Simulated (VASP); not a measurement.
# TiSe2 (P-3m1) in VASP: a series of runs, part 2 of 2

VASP 6.6.1.

**4. Band structure, PBE, spin-orbit coupling, no magnetisation**

The COD entry that gives the cell may itself be a prediction, so a difference from it is no test against experiment.

Contents of INCAR:

```
  ALGO = Fast
  EDIFF = 1E-7
  ENCUT = 520
  GGA = PE
  GGA_COMPAT = F
  ISIF = 2
  ISMEAR = 1
  LASPH = T
  LCHARG = F
  LMAXMIX = 4
  LORBIT = 11
  LREAL = F
  LSORBIT = T
  LWAVE = F
  MAGMOM = 0 0 0 0 0 0 0 0 0
  NBANDS = 37
  NELM = 80
  PREC = Accurate
  SIGMA = 0.1
```

Contents of KPOINTS:

```
k-points
0
Gamma
  9 9 4
```

Contents of POSCAR:

```
TiSe2                                   
1.0
    3.4835335920      0.0000000000     -0.0000000000
   -1.7417667960      3.0168285857     -0.0000000000
    0.0000000000      0.0000000000      5.8570485852
  Ti              Se            
     1     2
Direct
     0.0000000000000000    1.0000000000000000    1.0000000000000000
     0.3333333332999970    0.6666666667000030    0.2651999702126585
     0.6666666667000030    0.3333333332999970    0.7348000297873416
```

KPOINTS_OPT is that of step 3.

Potentials or basis: VASP PAW PBE potentials, release 64 (Ti_sv, Se).

On the command line:

```console
> cat potpaw_PBE.64/Ti_sv/POTCAR potpaw_PBE.64/Se/POTCAR > POTCAR
> mpirun -np 1 vasp_ncl > vasp.out
```

OUTCAR:

```text
EDIFF = 1E-7
   ENCUT = 520
   GGA = PE
   ISIF = 2
   ISMEAR = 1
   LASPH = T
   LORBIT = 11
   LREAL = F
   LSORBIT = T
   NELM = 80
   PREC = Accurate

 ion  position               nearest neighbor table
   1  0.000  0.000  0.000-   2 2.54   3 2.54   3 2.54   2 2.54   3 2.54   2 2.54
   2  0.333  0.667  0.265-   1 2.54   1 2.54   1 2.54
   3  0.667  0.333  0.735-   1 2.54   1 2.54   1 2.54

  LATTYP: Found a hexagonal cell.
 ALAT       =     3.4835335920
 C/A-ratio  =     1.6813526928

  Lattice vectors:

 A1 = (   3.4835335920,   0.0000000000,   0.0000000000)
 A2 = (  -1.7417667960,   3.0168285857,   0.0000000000)
 A3 = (   0.0000000000,   0.0000000000,   5.8570485852)
[... 1232 lines left out ...]
     0.0000000     0.0000000     0.0000000     0.0000000     0.0000000     0.0000000     0.0000000
     0.0000000     0.0000000     0.0000000     0.0000000     0.0000000     0.0000000     0.0000000
     0.0000000     0.0000000     0.0000000     0.0000000     0.0000000     0.0000000     0.0000000
     0.0000000     0.0000000     0.0000000     0.0000000     0.0000000     0.0000000     0.0000000
     0.0000000     0.0000000     0.0000000     0.0000000     0.0000000     0.0000000     0.0000000
     0.0000000     0.0000000     0.0000000     0.0000000     0.0000000     0.0000000     0.0000000

 total charge

# of ion       s       p       d       tot
------------------------------------------
    1        2.181   6.165   1.859  10.205
    2        1.475   2.358   0.039   3.872
    3        1.475   2.358   0.039   3.872
--------------------------------------------------
tot          5.131  10.881   1.937  17.949

 magnetization (x)

# of ion       s       p       d       tot
------------------------------------------
    1        0.000   0.000   0.000   0.000
    2        0.000  -0.000  -0.000  -0.000
    3        0.000  -0.000  -0.000  -0.000
--------------------------------------------------
tot          0.000  -0.000  -0.000  -0.000

 magnetization (y)

# of ion       s       p       d       tot
------------------------------------------
    1       -0.000   0.000   0.000  -0.000
    2        0.000   0.000   0.000   0.000
    3        0.000   0.000   0.000   0.000
--------------------------------------------------
tot         -0.000   0.000   0.000  -0.000

 magnetization (z)

# of ion       s       p       d       tot
------------------------------------------
    1        0.000   0.000   0.000   0.000
    2        0.000   0.000   0.000   0.000
    3        0.000   0.000   0.000   0.000
--------------------------------------------------
tot          0.000   0.000   0.000   0.000
```

OSZICAR:

```text
N       E                     dE             d eps       ncg     rms          rms(c)
DAV:   1     0.249916303882E+03    0.24992E+03   -0.10821E+04  3182   0.130E+03
DAV:   2     0.982183327622E+01   -0.24009E+03   -0.22825E+03  3281   0.371E+02
DAV:   3    -0.188711946580E+02   -0.28693E+02   -0.27286E+02  4751   0.119E+02
DAV:   4    -0.209371144062E+02   -0.20659E+01   -0.20533E+01  4676   0.276E+01
DAV:   5    -0.210309014828E+02   -0.93787E-01   -0.93751E-01  4406   0.464E+00    0.127E+01
RMM:   6    -0.195742329387E+02    0.14567E+01   -0.12665E+01  4103   0.290E+01    0.819E+00
RMM:   7    -0.182708078012E+02    0.13034E+01   -0.16498E+00  3894   0.128E+01    0.442E+00
RMM:   8    -0.183125951572E+02   -0.41787E-01   -0.15435E+00  4314   0.902E+00    0.331E+00
RMM:   9    -0.181786855724E+02    0.13391E+00   -0.39572E-01  4127   0.641E+00    0.112E+00
RMM:  10    -0.181657091733E+02    0.12976E-01   -0.96528E-02  5161   0.193E+00    0.441E-01
[... 64 further cycles ...]
DAV:   1     0.128909926157E+04   -0.35812E+05     3050
DAV:   2    -0.826282643571E+04   -0.95519E+04     3155
DAV:   3    -0.933314680809E+04   -0.10703E+04     4307
DAV:   4    -0.941476710468E+04   -0.81620E+02     4577
DAV:   5    -0.941867503377E+04   -0.39079E+01     3967
DAV:   6    -0.941873440128E+04   -0.59368E-01     4142
DAV:   7    -0.941873654387E+04   -0.21426E-02     3950
DAV:   8    -0.941873656641E+04   -0.22545E-04     4231
DAV:   9    -0.941873656707E+04   -0.65861E-06     3027
DAV:  10    -0.941873656711E+04   -0.40161E-07     2260
```

stdout:

```text
[... 25 lines left out ...]
 num prob  num prob  num prob  num prob  num prob  num prob  num prob  num prob  num prob  num prob  num prob  nu
```

It took 15 min on 1 thread of Intel Xeon Platinum 8488C (Sapphire Rapids), shared host; peak memory 0.48 GiB.

What came out:

```yaml
Free_energy: -18.1768 eV
Pressure: 3.5 GPa
Largest_force: 0.021 eV/Å
Valence_electrons_inside_the_program's_atomic_spheres: Ti 10.21; Se 3.87
```

Forces on the atoms (eV/Å):
```
Ti   0.000  0.000  0.000
Se   0.000  0.000 -0.021
Se   0.000  0.000  0.021
```

**5. Density of states, PBE**

POSCAR is that of step 4.

Contents of INCAR.step1:

```
  ALGO = Fast
  EDIFF = 1E-7
  ENCUT = 520
  GGA = PE
  ISIF = 2
  ISMEAR = 1
  LASPH = T
  LCHARG = T
  LMAXMIX = 4
  LREAL = F
  LWAVE = F
  NBANDS = 19
  NELM = 80
  PREC = Accurate
  SIGMA = 0.1
```

Contents of KPOINTS.step1:

```
k-points
0
Gamma
  12 12 6
```

Contents of INCAR.step2:

```
  ALGO = Fast
  EDIFF = 1E-7
  ENCUT = 520
  GGA = PE
  ICHARG = 11
  ISIF = 2
  ISMEAR = -5
  LASPH = T
  LCHARG = F
  LMAXMIX = 4
  LORBIT = 11
  LREAL = F
  LWAVE = F
  NBANDS = 19
  NEDOS = 2001
  NELM = 80
  PREC = Accurate
  SIGMA = 0.1
```

Contents of KPOINTS.step2:

```
k-points
0
Gamma
  18 18 9
```

On the command line:

```console
> cat potpaw_PBE.64/Ti_sv/POTCAR potpaw_PBE.64/Se/POTCAR > POTCAR
> cp INCAR.step1 INCAR
> cp KPOINTS.step1 KPOINTS
> mpirun -np 1 vasp_std > vasp.out
> cp INCAR.step2 INCAR
> cp KPOINTS.step2 KPOINTS
> mpirun -np 1 vasp_std > vasp.out
```

It took 7.4 min on 1 thread of Intel Xeon Platinum 8488C (Sapphire Rapids), shared host; peak memory 0.44 GiB.

The run converged. Its results:

- Valence electrons inside the program's atomic spheres: Ti 10.20; Se 3.88

Levels at points of the mesh, in eV from the Fermi level:
| k point | band 10 | band 11 | band 12 | band 13 | band 14 | band 15 |
| --- | --- | --- | --- | --- | --- | --- |
| (0.00, 0.00, 0.00) | 0.37 | 0.50 | 0.50 | 0.57 | 0.60 | 0.60 |
| (0.50, 0.00, 0.00) | -2.87 | -2.25 | -1.44 | 0.04 | 1.46 | 1.88 |

States per cell in windows of 1 eV (zero at the Fermi level; states under -8 eV left out):
```csv
from (eV),total,Ti1_d,Se2_p,Se3_p,Ti1_s,Ti1_p,Se2_d
-8.0,0.00,0.00,0.00,0.00,0.00,0.00,0.00
-7.0,0.00,0.00,0.00,0.00,0.00,0.00,0.00
-6.0,0.51,0.03,0.09,0.09,0.03,0.00,0.00
-5.0,2.58,0.19,0.47,0.47,0.06,0.05,0.00
-4.0,1.72,0.18,0.32,0.32,0.04,0.04,0.01
-3.0,4.05,0.89,0.78,0.78,0.02,0.06,0.02
-2.0,2.37,0.34,0.52,0.52,0.01,0.06,0.01
-1.0,0.86,0.20,0.18,0.18,0.00,0.02,0.00
0.0,1.91,1.21,0.11,0.11,0.01,0.01,0.02
1.0,4.10,3.02,0.21,0.21,0.02,0.02,0.01
2.0,1.44,0.87,0.11,0.11,0.00,0.01,0.02
3.0,2.58,1.47,0.27,0.27,0.01,0.01,0.03
4.0,0.04,0.02,0.00,0.00,0.00,0.00,0.00
5.0,0.32,0.02,0.01,0.01,0.02,0.01,0.02
6.0,1.41,0.07,0.04,0.04,0.11,0.05,0.09
7.0,1.85,0.12,0.07,0.07,0.10,0.08,0.11
```

Caveat: tetrahedron occupations give inexact forces and stress in metals.

**6. The runs side by side**

| task | level | potentials or basis | spin | k mesh | further INCAR settings | k mesh for the DOS | occupations for the DOS | pressure (GPa) | largest force (eV/Å) |
| --- | --- | --- | --- | --- | --- | --- | --- | --- | --- |
| band structure | PBE | VASP PAW PBE potentials, release 64 (Ti_sv, Se) | off | 12 × 12 × 6 | ALGO = Fast; EDIFF = 1e-07; NBANDS = 19 | - | - | 3.6 | 0.01 |
| band structure | LDA | VASP PAW LDA potentials, release 64 (Ti_sv, Se) | off | 12 × 12 × 6 | ALGO = Fast; EDIFF = 1e-07; NBANDS = 19 | - | - | -3.0 | 0.31 |
| band structure | PBE | VASP PAW PBE potentials, release 64 (Ti_sv, Se) | SOC, no magnetisation | 9 × 9 × 4 | ALGO = Fast; EDIFF = 1e-07; NBANDS = 37 | - | - | 3.5 | 0.02 |
| density of states | PBE | VASP PAW PBE potentials, release 64 (Ti_sv, Se) | off | 12 × 12 × 6 | ALGO = Fast; EDIFF = 1e-07; NBANDS = 19 | 18 × 18 × 9 | tetrahedron | - | - |

Alike in all rows: cell as given; cutoff (eV) 520; smearing methfessel-paxton 0.1 eV.

Caveats: tetrahedron occupations give inexact forces and stress in metals (some runs).

Total energies depend on the potentials used, so only differences within one code and one set of settings carry meaning.
